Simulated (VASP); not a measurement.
TlCl: band structure with LDA

The system is TlCl.

```
CELL_PARAMETERS angstrom
3.83400 0.00000 0.00000
0.00000 3.83400 0.00000
0.00000 0.00000 3.83400
ATOMIC_POSITIONS crystal
Tl 0.00000 0.00000 0.00000
Cl 0.50000 0.50000 0.50000
```

- Program: VASP 6.6.1
- Task: band structure
- Functional: LDA
- Potentials or basis: VASP PAW LDA potentials, release 64 (Tl_d, Cl)
- Cutoff: 520 eV
- k mesh: 6 × 6 × 6
- Occupations: gaussian, width 0.02 eV
- Spin: spin-orbit coupling, no magnetisation
- Ladder: free
- Further INCAR settings: ALGO = Fast; EDIFF = 1e-06

| Property | Result |
| --- | --- |
| Pressure | -3.3 GPa |
| Valence electrons inside the program's atomic spheres | Tl 11.09; Cl 5.05 |

Run time: 83 s on 2 MPI ranks on Intel(R) Xeon(R) Platinum 8375C CPU @ 2.90GHz (Ice Lake) (shared host), peak memory 0.27 GiB a rank.
